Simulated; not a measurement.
Crystal: MnRh.

```
Rh Mn
1.0
     3.04400    0.00000    0.00000
     0.00000    3.04400    0.00000
     0.00000    0.00000    3.04400
Rh Mn
1 1
Cartesian
  1.5220 1.5220 1.5220
  0.0000 0.0000 0.0000
```

Base run:

* Program: an electronic-structure code
* Functional: PBEsol
* Potentials or basis: all-electron LAPW, scalar-relativistic
* Cutoff: 277 eV (chosen from the basis error)
* Basis error allowed: 0.001 eV/atom
* k mesh: 9 × 9 × 9
* Occupations: fermi-dirac, width 0.05 eV
* Spin: collinear spin, ferromagnetic start
* Starting moments: [0.6, 4.0] μB

Its results: pressure -10.2 GPa; net moment 4.08 μB per cell; site moments Rh +0.52; Mn +3.52 μB.

Problem. The run is repeated on the same cell with these changes: functional from PBEsol to r2SCAN. What comes out?

Solution. Pressure -3.7 GPa; net moment 4.14 μB per cell; site moments Rh +0.40; Mn +3.79 μB.

Wall time of the runs with 2 atoms in the input: PBEsol single point, 7.4 s; r2SCAN band structure, 20 s. They ran on 2 threads of Intel Xeon 6975P-C (Granite Rapids). This isn't a like-for-like benchmark. The hosts were shared, so the times are rough. The program was a development build.
